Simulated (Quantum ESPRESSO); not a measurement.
# Hf (Im-3m) in Quantum ESPRESSO: equation of state

Aim: energy against volume of Hf in PBEsol, for its equilibrium volume and stiffness.

Everything below comes from runs of Quantum ESPRESSO 7.5. Logs are shortened: lines on timing, memory, paths and dates and some standing lists are left out, and cuts for length are marked.

**1. The structure**

It takes space group Im-3m (No. 229, cubic). The conventional cell has a = 3.610 Å, b = 3.610 Å, c = 3.610 Å, α = 90.00°, β = 90.00°, γ = 90.00°. Hf (site symmetry m-3m) has 8 Hf at 3.13 Å as nearest neighbours.

This isn't the form of Hf at room conditions, which is hcp.

**2. Single point, PBEsol, 22.11 Å³/atom**

Input file pw.in:

```
&CONTROL
  calculation = 'scf'
  prefix = 'pwscf'
  outdir = './tmp'
  pseudo_dir = './pseudo'
  tprnfor = .true.
  tstress = .true.
  disk_io = 'nowf'
/
&SYSTEM
  ibrav = 0
  nat = 1
  ntyp = 1
  ecutwfc = 45
  ecutrho = 360
  nbnd = 12
  occupations = 'smearing'
  smearing = 'fd'
  degauss = 0.00367493
/
&ELECTRONS
  conv_thr = 2d-10
  electron_maxstep = 120
  mixing_beta = 0.5
/
ATOMIC_SPECIES
Hf   178.4900 hf_pbesol_v1.uspp.F.UPF
CELL_PARAMETERS angstrom
  -1.7681529262    1.7681529262    1.7681529262
   1.7681529262   -1.7681529262    1.7681529262
   1.7681529262    1.7681529262   -1.7681529262
ATOMIC_POSITIONS crystal
Hf     0.0000000000    0.0000000000    0.0000000000
K_POINTS automatic
10 10 10 0 0 0
```

Potentials or basis: GBRV 1.5 PBEsol.

Started as:

```bash
> OMP_NUM_THREADS=1 mpirun -n 2 pw.x -nk 2 -in pw.in > pw.out
```

pw.out:

```text
This program is part of the open-source Quantum ESPRESSO suite
     for quantum simulation of materials; please cite
         "P. Giannozzi et al., J. Phys.:Condens. Matter 21 395502 (2009);
         "P. Giannozzi et al., J. Phys.:Condens. Matter 29 465901 (2017);
         "P. Giannozzi et al., J. Chem. Phys. 152 154105 (2020);
     in publications or presentations arising from this work. More details at

     Message from routine setup:
     using ibrav=0 with symmetry is DISCOURAGED, use correct ibrav instead

     K-points division:     npool     =       2
     Subspace diagonalization in iterative solution of the eigenvalue problem:
     a serial algorithm will be used

     G-vector sticks info
     --------------------
     sticks:   dense  smooth     PW     G-vecs:    dense   smooth      PW
     Sum         909     451    173                17309     6051    1481

     Using Slab Decomposition

     bravais-lattice index     =            0
     lattice parameter (alat)  =       5.7873  a.u.
     unit-cell volume          =     149.2162 (a.u.)^3
     number of atoms/cell      =            1
     number of atomic types    =            1
     number of electrons       =        12.00
     number of Kohn-Sham states=           12
     kinetic-energy cutoff     =      45.0000  Ry
     charge density cutoff     =     360.0000  Ry
     scf convergence threshold =      2.0E-10
     mixing beta               =       0.5000
     number of iterations used =            8  plain     mixing
     Exchange-correlation= SLA  PW   PSX  PSC
                           (   1   4  10   8   0   0   0)

     celldm(1)=   5.787344  celldm(2)=   0.000000  celldm(3)=   0.000000
     celldm(4)=   0.000000  celldm(5)=   0.000000  celldm(6)=   0.000000

     crystal axes: (cart. coord. in units of alat)
               a(1) = (  -0.577350   0.577350   0.577350 )
               a(2) = (   0.577350  -0.577350   0.577350 )
               a(3) = (   0.577350   0.577350  -0.577350 )

     reciprocal axes: (cart. coord. in units 2 pi/alat)
               b(1) = ( -0.000000  0.866025  0.866025 )
               b(2) = (  0.866025 -0.000000  0.866025 )
               b(3) = (  0.866025  0.866025  0.000000 )

     PseudoPot. # 1 for Hf read from file:
     hf_pbesol_v1.uspp.F.UPF
     Pseudo is Ultrasoft + core correction, Zval = 12.0
     Generated by new atomic code, or converted to UPF format
     Using radial grid of  921 points,  8 beta functions with:
                l(1) =   0
                l(2) =   0
                l(3) =   0
                l(4) =   1
                l(5) =   1
                l(6) =   2
                l(7) =   2
                l(8) =   3
     Q(r) pseudized with  6 coefficients,  rinner =    1.200   1.200   1.200
                                                       1.200   1.200   1.200
                                                       1.200

     atomic species   valence    mass     pseudopotential
     Hf               12.00   178.49000     Hf( 1.00)

     48 Sym. Ops., with inversion, found

   Cartesian axes

     site n.     atom                  positions (alat units)
         1        Hf     tau(   1) = (   0.0000000   0.0000000   0.0000000  )

     number of k points=    47  Fermi-Dirac smearing, width (Ry)=  0.0037
                       cart. coord. in units 2pi/alat
        k(    1) = (   0.0000000   0.0000000   0.0000000), wk =   0.0020000
        k(    2) = (   0.0866025   0.0866025   0.0000000), wk =   0.0240000
        k(    3) = (   0.1732051   0.1732051   0.0000000), wk =   0.0240000
        k(    4) = (   0.2598076   0.2598076   0.0000000), wk =   0.0240000
        k(    5) = (   0.3464102   0.3464102   0.0000000), wk =   0.0240000
        k(    6) = (  -0.4330127  -0.4330127   0.0000000), wk =   0.0120000
[... 39 lines left out ...]
        k(   46) = (  -0.8660254  -0.0866025  -0.0866025), wk =   0.0240000
        k(   47) = (  -0.8660254  -0.8660254  -0.8660254), wk =   0.0020000

     Dense  grid:    17309 G-vectors     FFT dimensions: (  36,  36,  36)

     Smooth grid:     6051 G-vectors     FFT dimensions: (  25,  25,  25)

     Initial potential from superposition of free atoms

     starting charge      10.0000, renormalised to      12.0000

     negative rho (up, down):  1.293E-01 0.000E+00
     Starting wfcs are   13 randomized atomic wfcs

     Self-consistent Calculation

     iteration #  1     ecut=    45.00 Ry     beta= 0.50
     Davidson diagonalization with overlap
     ethr =  1.00E-02,  avg # of iterations =  3.6

     negative rho (up, down):  1.128E-01 0.000E+00
[... 67 lines left out ...]
     iteration #  9     ecut=    45.00 Ry     beta= 0.50
     Davidson diagonalization with overlap
     ethr =  5.19E-12,  avg # of iterations =  1.8

     negative rho (up, down):  1.124E-01 0.000E+00

     End of self-consistent calculation

          k = 0.0000 0.0000 0.0000 (   767 PWs)   bands (ev):

   -46.9880 -15.2425 -15.2425 -15.2425   7.3752  15.9854  15.9854  15.9854
    18.8166  18.8166  27.6923  27.6923
[... 18 lines left out ...]
   -46.9228 -16.0249 -15.4953 -15.2463  10.8530  14.0894  15.0520  18.7171
    19.4616  21.0554  25.5798  25.6679

          k =-0.4330-0.4330 0.0000 (   758 PWs)   bands (ev):

   -46.9159 -16.1016 -15.5213 -15.2467  11.0392  13.9353  15.5724  18.6432
    19.6673  22.1991  24.8013  24.9413

          k = 0.1732 0.0866 0.0866 (   744 PWs)   bands (ev):
[... 81 lines left out ...]
   -46.9107 -15.7889 -15.7889 -15.4265  13.0369  13.9937  13.9937  19.6007
    19.6007  21.0510  25.3921  25.3921

          k =-0.0000-0.1732 0.3464 (   764 PWs)   bands (ev):

   -46.9351 -15.8066 -15.4571 -15.3100  10.3438  14.6652  14.8628  17.4655
    18.9682  19.6449  26.6773  29.1097

          k = 0.0866-0.0866 0.3464 (   756 PWs)   bands (ev):
[... 46 lines left out ...]
   -46.9405 -15.5975 -15.4444 -15.4444  10.0015  15.3869  15.9440  15.9440
    17.4013  19.8185  27.5918  31.3434

          k =-0.0000-0.0866 0.4330 (   757 PWs)   bands (ev):

   -46.9201 -15.7786 -15.5355 -15.4725  11.1593  14.2470  15.7907  16.5589
    18.7269  19.5629  26.8722  30.7943

          k = 0.0000-0.1732 0.5196 (   768 PWs)   bands (ev):
[... 21 lines left out ...]
   -46.8868 -15.8669 -15.8669 -15.5102  13.0075  13.0075  14.7267  19.1988
    19.1988  22.9783  24.7965  24.7965

          k =-0.0000-0.0000 0.5196 (   763 PWs)   bands (ev):

   -46.9014 -15.7795 -15.6307 -15.6307  12.0016  13.4790  16.8060  16.8060
    18.9600  19.0132  27.9306  29.4273

          k = 0.0000-0.0866 0.6062 (   764 PWs)   bands (ev):
[... 26 lines left out ...]
   -46.8616 -15.8436 -15.8436 -15.8436  11.8384  11.8384  21.3481  21.3481
    21.3481  21.7339  21.7339  21.7339

     the Fermi energy is    14.4650 ev

!    total energy              =    -158.52227831 Ry
     estimated scf accuracy    <          1.2E-11 Ry
     smearing contrib. (-TS)   =      -0.00100174 Ry
     internal energy E=F+TS    =    -158.52127656 Ry

     The total energy is F=E-TS. E is the sum of the following terms:
     one-electron contribution =     -18.46297584 Ry
     hartree contribution      =      13.63312664 Ry
     xc contribution           =     -75.27199021 Ry
     ewald contribution        =     -78.41943716 Ry

     convergence has been achieved in   9 iterations

     negative rho (up, down):  1.124E-01 0.000E+00

     Forces acting on atoms (cartesian axes, Ry/au):

     atom    1 type  1   force =     0.00000000    0.00000000    0.00000000

     Total force =     0.000000     Total SCF correction =     0.000000

     Computing stress (Cartesian axis) and pressure

     negative rho (up, down):  1.124E-01 0.000E+00
          total   stress  (Ry/bohr**3)                   (kbar)     P=      -35.58
  -0.00024185   0.00000000   0.00000000          -35.58        0.00        0.00
   0.00000000  -0.00024185   0.00000000            0.00      -35.58        0.00
   0.00000000   0.00000000  -0.00024185            0.00        0.00      -35.58

=------------------------------------------------------------------------------=
   JOB DONE.
=------------------------------------------------------------------------------=
```

Run time: 4.7 s. Hardware: 2 MPI ranks of Arm Neoverse V2, shared host; peak memory 0.22 GiB.

Results:

- Free energy: -2156.8055 eV
- Pressure: -3.6 GPa
- Band gap on the k mesh: none (metal or under the smearing width)

**3. Single point, PBEsol, 22.58 Å³/atom**

pw.in, as its differences from that of step 2:

```diff
@@ -28,5 +28,5 @@
 CELL_PARAMETERS angstrom
-  -1.7681529262    1.7681529262    1.7681529262
-   1.7681529262   -1.7681529262    1.7681529262
-   1.7681529262    1.7681529262   -1.7681529262
+  -1.7806051177    1.7806051177    1.7806051177
+   1.7806051177   -1.7806051177    1.7806051177
+   1.7806051177    1.7806051177   -1.7806051177
 ATOMIC_POSITIONS crystal
```

Potentials or basis: GBRV 1.5 PBEsol.

Started as:

```bash
> OMP_NUM_THREADS=1 mpirun -n 2 pw.x -nk 2 -in pw.in > pw.out
```

Wall time 4.7 s (2 MPI ranks of Arm Neoverse V2, shared host); peak memory 0.22 GiB.

The run converged. Its results:

```
Free energy            : -2156.7930 eV
Pressure               : -5.5 GPa
Band gap on the k mesh : none (metal or under the smearing width)
```

**4. Single point, PBEsol, 23.05 Å³/atom**

pw.in, as its differences from that of step 3:

```diff
@@ -28,5 +28,5 @@
 CELL_PARAMETERS angstrom
-  -1.7806051177    1.7806051177    1.7806051177
-   1.7806051177   -1.7806051177    1.7806051177
-   1.7806051177    1.7806051177   -1.7806051177
+  -1.7928855410    1.7928855410    1.7928855410
+   1.7928855410   -1.7928855410    1.7928855410
+   1.7928855410    1.7928855410   -1.7928855410
 ATOMIC_POSITIONS crystal
```

Started as:

```bash
> OMP_NUM_THREADS=1 mpirun -n 2 pw.x -nk 2 -in pw.in > pw.out
```

Wall time 4.8 s (2 MPI ranks of Arm Neoverse V2, shared host); peak memory 0.22 GiB.

It converged, with:

- Free energy: -2156.7749 eV
- Pressure: -7.3 GPa
- Band gap on the k mesh: none (metal or under the smearing width)

**5. Single point, PBEsol, 23.52 Å³/atom**

pw.in, as its differences from that of step 4:

```diff
@@ -28,5 +28,5 @@
 CELL_PARAMETERS angstrom
-  -1.7928855410    1.7928855410    1.7928855410
-   1.7928855410   -1.7928855410    1.7928855410
-   1.7928855410    1.7928855410   -1.7928855410
+  -1.8050000000    1.8050000000    1.8050000000
+   1.8050000000   -1.8050000000    1.8050000000
+   1.8050000000    1.8050000000   -1.8050000000
 ATOMIC_POSITIONS crystal
```

Started as:

```bash
> OMP_NUM_THREADS=1 mpirun -n 2 pw.x -nk 2 -in pw.in > pw.out
```

Run time: 4.9 s. Hardware: 2 MPI ranks of Arm Neoverse V2, shared host; peak memory 0.22 GiB.

Results (log left out):

```
Free energy            : -2156.7519 eV
Pressure               : -8.9 GPa
Band gap on the k mesh : none (metal or under the smearing width)
```

**6. Single point, PBEsol, 23.99 Å³/atom**

pw.in, as its differences from that of step 5:

```diff
@@ -28,5 +28,5 @@
 CELL_PARAMETERS angstrom
-  -1.8050000000    1.8050000000    1.8050000000
-   1.8050000000   -1.8050000000    1.8050000000
-   1.8050000000    1.8050000000   -1.8050000000
+  -1.8169539908    1.8169539908    1.8169539908
+   1.8169539908   -1.8169539908    1.8169539908
+   1.8169539908    1.8169539908   -1.8169539908
 ATOMIC_POSITIONS crystal
```

Potentials or basis: GBRV 1.5 PBEsol.

Started as:

```bash
> OMP_NUM_THREADS=1 mpirun -n 2 pw.x -nk 2 -in pw.in > pw.out
```

It took 4.9 s on 2 MPI ranks of Arm Neoverse V2, shared host; peak memory 0.22 GiB.

Results (log left out):

* Free energy: -2156.7243 eV
* Pressure: -10.4 GPa
* Band gap on the k mesh: none (metal or under the smearing width)

**7. Single point, PBEsol, 24.46 Å³/atom**

pw.in, as its differences from that of step 6:

```diff
@@ -28,5 +28,5 @@
 CELL_PARAMETERS angstrom
-  -1.8169539908    1.8169539908    1.8169539908
-   1.8169539908   -1.8169539908    1.8169539908
-   1.8169539908    1.8169539908   -1.8169539908
+  -1.8287527239    1.8287527239    1.8287527239
+   1.8287527239   -1.8287527239    1.8287527239
+   1.8287527239    1.8287527239   -1.8287527239
 ATOMIC_POSITIONS crystal
```

Started as:

```bash
> OMP_NUM_THREADS=1 mpirun -n 2 pw.x -nk 2 -in pw.in > pw.out
```

Run time: 5.1 s. Hardware: 2 MPI ranks of Arm Neoverse V2, shared host; peak memory 0.22 GiB.

Results (log left out):

```
Free energy            : -2156.6925 eV
Pressure               : -11.7 GPa
Band gap on the k mesh : none (metal or under the smearing width)
```

**8. Single point, PBEsol, 24.93 Å³/atom**

pw.in, as its differences from that of step 7:

```diff
@@ -28,5 +28,5 @@
 CELL_PARAMETERS angstrom
-  -1.8287527239    1.8287527239    1.8287527239
-   1.8287527239   -1.8287527239    1.8287527239
-   1.8287527239    1.8287527239   -1.8287527239
+  -1.8404011445    1.8404011445    1.8404011445
+   1.8404011445   -1.8404011445    1.8404011445
+   1.8404011445    1.8404011445   -1.8404011445
 ATOMIC_POSITIONS crystal
```

Started as:

```bash
> OMP_NUM_THREADS=1 mpirun -n 2 pw.x -nk 2 -in pw.in > pw.out
```

Wall time 5.1 s (2 MPI ranks of Arm Neoverse V2, shared host); peak memory 0.22 GiB.

It converged, with:

| Item | Value |
| --- | --- |
| Free energy | -2156.6571 eV |
| Pressure | -12.9 GPa |
| Band gap on the k mesh | none (metal or under the smearing width) |

**9. Equation of state, PBEsol**

Potentials or basis: GBRV 1.5 PBEsol.

No new run: the results of the series are fitted here.

What came out:

| Item | Value |
| --- | --- |
| Equilibrium volume | 21.42 Å³/atom (rough: see the caveat) |
| Bulk modulus | 109 GPa (rough) |

Energy against volume, from the lowest point:
| volume (Å³/atom) | energy (meV/atom) |
| --- | --- |
| 22.112 | 0.00 |
| 22.582 | 12.49 |
| 23.052 | 30.58 |
| 23.523 | 53.61 |
| 23.993 | 81.19 |
| 24.464 | 112.96 |
| 24.934 | 148.41 |

Caveat: the minimum lies near or beyond the end of the volumes run. The run has no spin-orbit coupling, so splittings on Hf are missing.
